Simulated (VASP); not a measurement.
# Al6Ru (Cmcm) in VASP: further runs

The runs below take Al6Ru through single point, relaxation of cell and atoms, with PBE.

All numbers are computed with VASP 6.6.1; they aren't measurements. Logs are shortened: lines on timing, memory, paths and dates and some standing lists are left out, and cuts for length are marked.

### 1 The structure

It takes space group Cmcm (No. 63, orthorhombic). Conventional cell: a = 7.460 Å, b = 6.520 Å, c = 8.913 Å, α = 90.00°, β = 90.00°, γ = 90.00°. Around Al (site symmetry 2) lie 2 Ru at 2.62 Å and 9 Al at 2.70 to 2.96 Å. Al (site symmetry m) is surrounded by 1 Ru at 2.50 Å and 6 Al at 2.56 to 2.83 Å. Al (site symmetry m) is surrounded by 2 Ru at 2.56 to 2.62 Å and 5 Al at 2.70 to 2.92 Å. Around Ru (site symmetry m2m) lie 10 Al at 2.50 to 2.62 Å.

The cell comes from a database or a generator and needn't be the stable form of this composition.

### 2 Single point, PBE

Contents of INCAR:

```
PREC     = Accurate       # precision mode
ENCUT    = 520            # plane-wave cutoff, eV
EDIFF    = 1E-7           # SCF threshold, eV
ISMEAR   = 0              # smearing method
SIGMA    = 0.1            # smearing width, eV
LREAL    = False          # projectors in reciprocal space
LASPH    = True           # aspherical terms in the spheres
NELM     = 100            # most SCF steps
ALGO     = Fast           # electronic algorithm
ISIF     = 2              # what is computed and relaxed
LWAVE    = False          # write WAVECAR
LCHARG   = True           # write CHGCAR
GGA      = PE             # functional
LELF     = True           # ELF
LVHAR    = True         
NBANDS   = 45             # bands
```

Contents of KPOINTS:

```
Automatic mesh
0
Gamma
  4 4 2
```

Contents of POSCAR:

```
Al6Ru
1.0
    3.7297720000     -3.2601280000      0.0000000000
    3.7297720000      3.2601280000      0.0000000000
    0.0000000000      0.0000000000      8.9130050000
Al Ru
12 2
Direct
    0.3190150000      0.3190150000      0.0000000000
    0.6809850000      0.6809850000      0.5000000000
    0.6809850000      0.6809850000      0.0000000000
    0.3190150000      0.3190150000      0.5000000000
    0.8571990000      0.1428010000      0.0984100000
    0.1428010000      0.8571990000      0.5984100000
    0.8571990000      0.1428010000      0.4015900000
    0.1428010000      0.8571990000      0.9015900000
    0.0210460000      0.6172270000      0.2500000000
    0.9789540000      0.3827730000      0.7500000000
    0.3827730000      0.9789540000      0.2500000000
    0.6172270000      0.0210460000      0.7500000000
    0.5350270000      0.4649730000      0.2500000000
    0.4649730000      0.5350270000      0.7500000000
```

Potentials or basis: VASP PAW PBE potentials, release 64 (Al, Ru_pv).

The run is started by

```bash
$ cat potpaw_PBE.64/Al/POTCAR potpaw_PBE.64/Ru_pv/POTCAR > POTCAR
$ mpirun -np 1 vasp_std > vasp.out
```

OUTCAR:

```text
PREC = Accurate
   ENCUT = 520
   EDIFF = 1E-7
   ISMEAR = 0
   LREAL = False
   LASPH = True
   NELM = 100
   ISIF = 2
   GGA = PE

 ion  position               nearest neighbor table
   1  0.319  0.319  0.000-  13 2.62  14 2.62   3 2.70   5 2.70   8 2.70  10 2.79  11 2.79   8 2.83
                             5 2.83   9 2.96  12 2.96
   2  0.681  0.681  0.500-  13 2.62  14 2.62   4 2.70   6 2.70   7 2.70   9 2.79  12 2.79   7 2.83
                             6 2.83  11 2.96  10 2.96
   3  0.681  0.681  0.000-  13 2.62  14 2.62   1 2.70   5 2.70   8 2.70   9 2.79  12 2.79   5 2.83
                             8 2.83  11 2.96  10 2.96
   4  0.319  0.319  0.500-  13 2.62  14 2.62   2 2.70   6 2.70   7 2.70  10 2.79  11 2.79   6 2.83
                             7 2.83   9 2.96  12 2.96
   5  0.857  0.143  0.098-  13 2.50   8 2.56   1 2.70   3 2.70   7 2.70   3 2.83   1 2.83   9 2.92
                            11 2.92   9 2.95  11 2.95
   6  0.143  0.857  0.598-  14 2.50   7 2.56   2 2.70   4 2.70   8 2.70   2 2.83   4 2.83  10 2.92
                            12 2.92  10 2.95  12 2.95
   7  0.857  0.143  0.402-  13 2.50   6 2.56   2 2.70   4 2.70   5 2.70   2 2.83   4 2.83   9 2.92
                            11 2.92   9 2.95  11 2.95
   8  0.143  0.857  0.902-  14 2.50   5 2.56   1 2.70   3 2.70   6 2.70   3 2.83   1 2.83  10 2.92
                            12 2.92  10 2.95  12 2.95
   9  0.021  0.617  0.250-  13 2.56  13 2.62  11 2.70   2 2.79   3 2.79   5 2.92   7 2.92   5 2.95
                             7 2.95   1 2.96   4 2.96
  10  0.979  0.383  0.750-  14 2.56  14 2.62  12 2.70   4 2.79   1 2.79   8 2.92   6 2.92   8 2.95
                             6 2.95   2 2.96   3 2.96
  11  0.383  0.979  0.250-  13 2.56  13 2.62   9 2.70   4 2.79   1 2.79   7 2.92   5 2.92   5 2.95
                             7 2.95   2 2.96   3 2.96
  12  0.617  0.021  0.750-  14 2.56  14 2.62  10 2.70   2 2.79   3 2.79   6 2.92   8 2.92   8 2.95
                             6 2.95   1 2.96   4 2.96
  13  0.535  0.465  0.250-   5 2.50   7 2.50  11 2.56   9 2.56   4 2.62   1 2.62   2 2.62   3 2.62
                            11 2.62   9 2.62
  14  0.465  0.535  0.750-   6 2.50   8 2.50  10 2.56  12 2.56   4 2.62   1 2.62   2 2.62   3 2.62
                            12 2.62  10 2.62

  LATTYP: Found a base centered orthorhombic cell.
 ALAT       =     6.5202560000
 B/A-ratio  =     1.1440569205
 C/A-ratio  =     1.3669716342

  Lattice vectors:

 A1 = (  -3.7297720000,  -3.2601280000,   0.0000000000)
 A2 = (   3.7297720000,  -3.2601280000,   0.0000000000)
 A3 = (   0.0000000000,   0.0000000000,   8.9130050000)

Analysis of symmetry for initial positions (statically):
=====================================================================
 Subroutine PRICEL returns:
 Original cell was already a primitive cell.

 Routine SETGRP: Setting up the symmetry group for a
 base centered orthorhombic supercell.

 Subroutine GETGRP returns: Found  8 space group operations
 (whereof  4 operations were pure point group operations)
 out of a pool of  8 trial point group operations.

The static configuration has the point symmetry C_2h.
 The point group associated with its full space group is D_2h.

Analysis of symmetry for dynamics (positions and initial velocities):
=====================================================================
 Subroutine PRICEL returns:
 Original cell was already a primitive cell.

 Routine SETGRP: Setting up the symmetry group for a
 base centered orthorhombic supercell.

 Subroutine GETGRP returns: Found  8 space group operations
 (whereof  4 operations were pure point group operations)
 out of a pool of  8 trial point group operations.

The dynamic configuration has the point symmetry C_2h.
 The point group associated with its full space group is D_2h.

 Subroutine INISYM returns: Found  8 space group operations
 (whereof  4 operations are pure point group operations),
 and found     1 'primitive' translations

----------------------------------------------------------------------------------------

                                     Primitive cell

  volume of cell :     216.7560

  direct lattice vectors                    reciprocal lattice vectors
     3.729772000 -3.260128000  0.000000000     0.134056452 -0.153368211  0.000000000
     3.729772000  3.260128000  0.000000000     0.134056452  0.153368211  0.000000000
[... 61 lines left out ...]

 Found     14 irreducible k-points:

 Following reciprocal coordinates:
            Coordinates               Weight
  0.000000  0.000000  0.000000      1.000000
  0.250000  0.000000  0.000000      4.000000
  0.500000  0.000000  0.000000      2.000000
  0.250000  0.250000  0.000000      2.000000
  0.500000  0.250000  0.000000      4.000000
 -0.250000  0.250000  0.000000      2.000000
  0.500000  0.500000  0.000000      1.000000
  0.000000  0.000000  0.500000      1.000000
  0.250000  0.000000  0.500000      4.000000
  0.500000  0.000000  0.500000      2.000000
  0.250000  0.250000  0.500000      2.000000
  0.500000  0.250000  0.500000      4.000000
 -0.250000  0.250000  0.500000      2.000000
  0.500000  0.500000  0.500000      1.000000
   k-points           NKPTS =     14   k-points in BZ     NKDIM =     14   number of bands    NBANDS=     45
   number of dos      NEDOS =    301   number of ions     NIONS =     14
   total plane-waves  NPLWV = 112000
   dimension x,y,z NGX =    40 NGY =   40 NGZ =   70
   dimension x,y,z NGXF=    80 NGYF=   80 NGZF=  140
   ions per type =              12   2
   NGX,Y,Z   is equivalent  to a cutoff of  13.42, 13.42, 13.06 a.u.
   NGXF,Y,Z  is equivalent  to a cutoff of  26.85, 26.85, 26.11 a.u.
 SYSTEM =  unknown system
   PREC   = accura    normal or accurate (medium, high low for compatibility)
   ISTART =      0    job   : 0-new  1-cont  2-samecut
   ICHARG =      2    charge: 1-file 2-atom 10-const
   ISPIN  =      1    spin polarized calculation?
   LNONCOLLINEAR =      F non collinear calculations
   LSORBIT =      F    spin-orbit coupling
   LASPH  =      T    aspherical Exc in radial PAW
   ENCUT  =  520.0 eV  38.22 Ry    6.18 a.u.   9.21  9.21 16.57*2*pi/ulx,y,z
   NELM   =    100;   NELMIN=  2; NELMDL= -5     # of ELM steps
   EDIFF  = 0.1E-06   stopping-criterion for ELM
   LREAL  =      F    real-space projection
   EDIFFG = 0.1E-05   stopping-criterion for IOM
   NSW    =      0    number of steps for IOM
   IBRION =     -1    ionic relax: 0-MD 1-quasi-New 2-CG
   NFREE  =      0    steps in history (QN), initial steepest desc. (CG)
   ISIF   =      2    stress and relaxation
   ISYM   =      2    0-nonsym 1-usesym 2-fastsym
   POTIM  = 0.5000    time-step for ionic-motion
   TEBEG  =    0.0;   TEEND  =   0.0 temperature during run
   PSTRESS=    0.0 pullay stress
   NELECT =      64.0000    total number of electrons
   NUPDOWN=      -1.0000    fix difference up-down
   EMIN   =  10.00;   EMAX   =-10.00  energy-range for DOS
   EFERMI =   0.00;   METHOD = LEGACY
   ISMEAR =     0;   SIGMA  =   0.10  broadening in eV -4-tet -1-fermi 0-gaus
   EFERMI_NEDOS =   21; number of points for ismear=-14 and -15
   IALGO  =     68    algorithm
   IMIX   =      4    mixing-type and parameters
     AMIX     =   0.40;   BMIX     =  1.00
     AMIX_MAG =   1.60;   BMIX_MAG =  1.00
  volume/ion in A,a.u.               =      15.48       104.48
  Fermi-wavevector in a.u.,A,eV,Ry     =   1.090129  2.060045 16.168901  1.188381
  Thomas-Fermi vector in A             =   2.226347
   LORBIT       =      0    0 simple, 1 ext, 2 COOP (PROOUT), +10 PAW based schemes
   GGA     = PE    functional components
   LHFCALC =     F    Hartree Fock is set to
   AEXX    =    0.0000 exact exchange contribution
   IVDW    =     0    specifies the selected vdW correction
   LEPSILON=     F    determine dielectric tensor
   LRPA    =     F    only Hartree local field effects (RPA)
 non-spin polarized calculation
 RMM-DIIS sequential band-by-band and
 Gauss-broadening in eV      SIGMA  =   0.10
  energy-cutoff  :      520.00
  volume of cell :      216.76
 maximum number of plane-waves:      5861
 NGX is ok and might be reduce to    40
   NGX = 19   NGY = 19   NGZ = 33

 number of electron      64.0000004 magnetization

 Free energy of the ion-electron system (eV)
  ---------------------------------------------------
  ext. energy  EPLUGINS =         0.00000000
  ---------------------------------------------------
  free energy    TOTEN  =       -67.88894363 eV

  energy without entropy =      -67.87357957  energy(sigma->0) =      -67.88126160

 E-fermi :   8.9419     XC(G=0): -10.7813

 val. band max:        8.9392110521   @ k =   0.5000   0.0000   0.5000
 cond. band min:       8.9578906269   @ k =   0.0000   0.0000   0.0000
 fundamental gap:      0.0186795748
 Fermi energy:         8.9419153321

 k-point     1 :       0.0000    0.0000    0.0000
  band No.  band energies     occupation
      1     -33.6521      2.00000
      2     -33.6518      2.00000
      3     -33.6451      2.00000
      4     -33.6450      2.00000
      5     -33.6132      2.00000
      6     -33.6113      2.00000
[... 647 lines left out ...]
     43      12.7201      0.00000
     44      12.7502      0.00000
 [bands above 44 left out]

------------------------ aborting loop because EDIFF is reached ----------------------------------------

  FORCE on cell =-STRESS in cart. coord.  units (eV):
  Direction    XX          YY          ZZ          XY          YZ          ZX
  --------------------------------------------------------------------------------------
  -------------------------------------------------------------------------------------
  Total        4.2907465      4.8054441      3.3314727      0.0000000      0.0000000      0.0000000
  in kB       31.7155579     35.5200057     24.6249725      0.0000000      0.0000000      0.0000000
  external PRESSURE =      30.6201787 kB  Pullay stress =       0.0000000 kB

 VOLUME and BASIS-vectors are now :
 -----------------------------------------------------------------------------
  energy-cutoff  :      520.00
  volume of cell :      216.76
      direct lattice vectors                 reciprocal lattice vectors
     3.729772000 -3.260128000  0.000000000     0.134056452 -0.153368211  0.000000000
     3.729772000  3.260128000  0.000000000     0.134056452  0.153368211  0.000000000
     0.000000000  0.000000000  8.913005000     0.000000000  0.000000000  0.112195606

 POSITION                                       TOTAL-FORCE (eV/Angst)
 -----------------------------------------------------------------------------------
      2.37971      0.00000      0.00000        -0.026505     -0.000000      0.000000
      5.07984      0.00000      4.45650         0.026505     -0.000000      0.000000
      5.07984      0.00000      0.00000         0.026505     -0.000000      0.000000
      2.37971      0.00000      4.45650        -0.026505     -0.000000     -0.000000
      3.72977     -2.32903      0.87713         0.000000     -0.071376      0.020402
      3.72977      2.32903      5.33363         0.000000      0.071376      0.020402
      3.72977     -2.32903      3.57937         0.000000     -0.071376     -0.020402
      3.72977      2.32903      8.03588         0.000000      0.071376     -0.020402
      2.38061      1.94363      2.22825         0.103280      0.061035     -0.000000
      5.07893     -1.94363      6.68475        -0.103280     -0.061035      0.000000
      5.07893      1.94363      2.22825        -0.103280      0.061035      0.000000
      2.38061     -1.94363      6.68475         0.103280     -0.061035     -0.000000
      3.72977     -0.22839      2.22825         0.000000      0.022109     -0.000000
      3.72977      0.22839      6.68475         0.000000     -0.022109      0.000000
 -----------------------------------------------------------------------------------
    total drift:                               -0.000000     -0.000000     -0.000000

  FREE ENERGIE OF THE ION-ELECTRON SYSTEM (eV)
  ---------------------------------------------------
  free  energy   TOTEN  =       -67.8889436327 eV

  energy  without entropy=      -67.8735795724  energy(sigma->0) =      -67.88126160
```

Wall time 87 s (1 thread of Intel Xeon 6975P-C (Granite Rapids), shared host); peak memory 0.38 GiB.

What came out:

| Item | Value |
| --- | --- |
| Free energy | -67.8889 eV |
| Pressure | 3.1 GPa |
| Largest force | 0.120 eV/Å |
| Band gap on the k mesh | none (metal or under the smearing width) |

Forces on the atoms (eV/Å):
```
Al  -0.027  0.000  0.000
Al   0.027  0.000  0.000
Al   0.027  0.000  0.000
Al  -0.027  0.000  0.000
Al   0.000 -0.071  0.020
Al   0.000  0.071  0.020
Al   0.000 -0.071 -0.020
Al   0.000  0.071 -0.020
Al   0.103  0.061  0.000
Al  -0.103 -0.061  0.000
Al  -0.103  0.061  0.000
Al   0.103 -0.061  0.000
Ru   0.000  0.022  0.000
Ru   0.000 -0.022  0.000
```

Stress tensor (GPa, compression positive):
```
3.17 0.00 0.00
0.00 3.55 0.00
0.00 0.00 2.46
```

Levels at points of the mesh, in eV from the Fermi level:
```tsv
k point	band 30	band 31	band 32	band 33	band 34	band 35
(0.00, 0.00, 0.00)	-1.27	-0.94	-0.75	0.02	0.92	1.10
(0.50, 0.00, 0.00)	-1.18	-0.69	-0.47	-0.12	0.07	0.47
(0.50, 0.50, 0.00)	-0.58	-0.48	-0.26	-0.16	0.78	1.88
(0.00, 0.00, 0.50)	-0.88	-0.80	-0.80	0.75	0.75	0.81
(0.50, 0.00, 0.50)	-1.48	0.00	0.00	0.84	0.84	1.13
(0.50, 0.50, 0.50)	-1.45	-0.76	-0.76	2.67	2.67	2.95
```

### 3 Single point, PBE

This run uses another cell than the first one, of 15.89 Å³/atom, 1.026 times its volume.

Contents of INCAR:

```
PREC = Accurate ; ENCUT = 520
EDIFF = 1E-6 ; ISMEAR = 0
SIGMA = 0.1 ; LREAL = F
LASPH = T ; NELM = 100
ALGO = Fast ; ISIF = 2
LWAVE = F ; LCHARG = F
GGA = PE ; NBANDS = 45
```

KPOINTS is that of step 2.

Contents of POSCAR:

```
Al6Ru
1.0
    3.7612325272     -3.2963385999      0.0000000000
    3.7612325272      3.2963385999      0.0000000000
    0.0000000000      0.0000000000      8.9690969757
Al Ru
12 2
Direct
    0.3192845172      0.3192845172      0.0000000000
    0.6807154828      0.6807154828      0.5000000000
    0.6807154828      0.6807154828      0.0000000000
    0.3192845172      0.3192845172      0.5000000000
    0.8579512874      0.1420487126      0.0990216998
    0.1420487126      0.8579512874      0.5990216998
    0.8579512874      0.1420487126      0.4009783002
    0.1420487126      0.8579512874      0.9009783002
    0.0219943500      0.6189326183      0.2500000000
    0.9780056500      0.3810673817      0.7500000000
    0.3810673817      0.9780056500      0.2500000000
    0.6189326183      0.0219943500      0.7500000000
    0.5358793951      0.4641206049      0.2500000000
    0.4641206049      0.5358793951      0.7500000000
```

Potentials or basis: VASP PAW PBE potentials, release 64 (Al, Ru_pv).

The run is started by

```bash
$ cat potpaw_PBE.64/Al/POTCAR potpaw_PBE.64/Ru_pv/POTCAR > POTCAR
$ mpirun -np 1 vasp_std > vasp.out
```

Wall time 72 s (1 thread of Intel Xeon 6975P-C (Granite Rapids), shared host); peak memory 0.38 GiB.

It converged, with:

```yaml
Free_energy: -67.9458 eV
Pressure: -0.1 GPa
Largest_force: 0.016 eV/Å
Band_gap_on_the_k_mesh: none (metal or under the smearing width)
```

Forces on the atoms (eV/Å):
```
Al   0.001  0.000  0.000
Al  -0.001  0.000  0.000
Al  -0.001  0.000  0.000
Al   0.001  0.000  0.000
Al   0.000  0.000  0.009
Al   0.000  0.000  0.009
Al   0.000  0.000 -0.009
Al   0.000  0.000 -0.009
Al   0.001 -0.002  0.000
Al  -0.001  0.002  0.000
Al  -0.001 -0.002  0.000
Al   0.001  0.002  0.000
Ru   0.000  0.016  0.000
Ru   0.000 -0.016  0.000
```

Stress tensor (GPa, compression positive):
```
-0.12  0.00  0.00
 0.00  0.00  0.00
 0.00  0.00 -0.11
```

Levels at points of the mesh, in eV from the Fermi level:
```
           k point  band 30  band 31  band 32  band 33  band 34  band 35
(0.00, 0.00, 0.00)    -1.26    -0.89    -0.73     0.01     0.93     1.03
(0.50, 0.00, 0.00)    -1.19    -0.69    -0.44    -0.13     0.06     0.45
(0.50, 0.50, 0.00)    -0.55    -0.48    -0.22    -0.15     0.78     1.85
(0.00, 0.00, 0.50)    -0.85    -0.82    -0.82     0.72     0.72     0.79
(0.50, 0.00, 0.50)    -1.43     0.00     0.00     0.82     0.82     1.09
(0.50, 0.50, 0.50)    -1.40    -0.74    -0.74     2.62     2.62     2.89
```

(Part 1 of 2 ends here.)
